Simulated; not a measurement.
## MgTl under changes of volume

One of the cells (23.877 Å³/atom); the others are scaled copies at fixed shape and fractional positions:

```
Tl Mg
1.0
     3.62800    0.00000    0.00000
     0.00000    3.62800    0.00000
     0.00000    0.00000    3.62800
Tl Mg
1 1
Direct
  0.50000 0.50000 0.50000
  0.00000 0.00000 0.00000
```

```yaml
Program: an electronic-structure code
Functional: PBEsol
Potentials_or_basis: built-in PAW earlier set
Cutoff: "620 eV (not typed: the program's choice for these potentials)"
k_mesh: 7 × 7 × 7
Occupations: fermi-dirac, width 0.05 eV
Spin: no spin polarisation
```

```tsv
volume (Å³/atom)	energy over the lowest point (meV/atom)	pressure (GPa)
22.444	5.43	2.0
22.922	1.20	0.9
23.399	0.00	0.0
23.877	1.52	-0.9
24.354	5.46	-1.6
24.832	11.56	-2.3
25.309	?	?
```

Question: What does the run at 25.309 Å³/atom give?

Answer: Energy over the lowest point 19.55 meV/atom; pressure -2.8 GPa.

Worked out: A Birch-Murnaghan fit of order 3 (a polynomial in V^(-2/3)) to the other rows has its minimum at 23.36 Å³/atom with B0 = V·E''(V) = 45 GPa and B' = 4.6. It gives 19.58 meV/atom at 25.309 Å³/atom, against the run's 19.55, and -dE/dV = -3.0 GPa, against -2.8.

Energies are extrapolated to zero smearing.

Caveats: the PAW data sets come from PBE, with cores solved anew for the run's functional, which leaves a small shift of forces and pressure.

Cost: 7 timed runs behind this (PBEsol single point; inputs of 2 atoms) took 0.96 to 1.3 s of wall time each (median 1.1 s), on 2 threads of Intel Xeon Platinum 8259CL (Skylake/Cascade Lake). Launch command: `dft run input.yaml --threads 2 --pin off --max-ram 5632MiB --backend cpu --events-out ev --progress --plain --runs-dir out`. The hosts were shared, so the times are rough. The program was a development build.
